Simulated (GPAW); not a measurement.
W:

```xyz
1
Lattice="-1.5823 1.5823 1.5823 1.5823 -1.5823 1.5823 1.5823 1.5823 -1.5823" Properties=species:S:1:pos:R:3 pbc="T T T"
W     0.0000    0.0000    0.0000
```

```yaml
Program: GPAW 26.7.0
Task: relaxation of cell and atoms
Functional: PBEsol
Dispersion: D3(BJ)
Potentials_or_basis: PAW data sets generated in the run's folder for this functional
Cutoff: 600 eV
Basis: pw
k_mesh: 12 × 12 × 12
Occupations: fermi-dirac, width 0.05 eV
Spin: no spin polarisation
```

At the start: pressure -10.8 GPa; volume 15.85 Å³/atom.

How do energy, volume and symmetry change on relaxing?

Over 3 steps the energy falls by 18.6 meV/atom and the volume is 15.31 Å³/atom (-3.4 %); space group Im-3m (No. 229, to 0.05 Å).

The path:
| step | energy change (eV) | largest force (eV/Å) | pressure (GPa) | volume (Å³) |
| --- | --- | --- | --- | --- |
| 1 | 0.0000 | 0.0000 | -10.82 | 15.85 |
| 2 | -0.0166 | 0.0000 | 3.75 | 15.14 |
| 3 | -0.0186 | 0.0000 | -0.11 | 15.31 |

Final structure:
```
W
1.0
    -1.56427    1.56427    1.56427
     1.56427   -1.56427    1.56427
     1.56427    1.56427   -1.56427
W
1
Direct
  0.00000 0.00000 0.00000
```

Caveat: the real-space grid changes only in steps as the cell moves; pairwise dispersion overbinds metals, which lowers pressure and volume.

Time and hardware: a run of the PBEsol+D3(BJ) cell relaxation behind this needed 25 s of wall time on one thread of Arm Neoverse V2. The host was shared with other jobs.
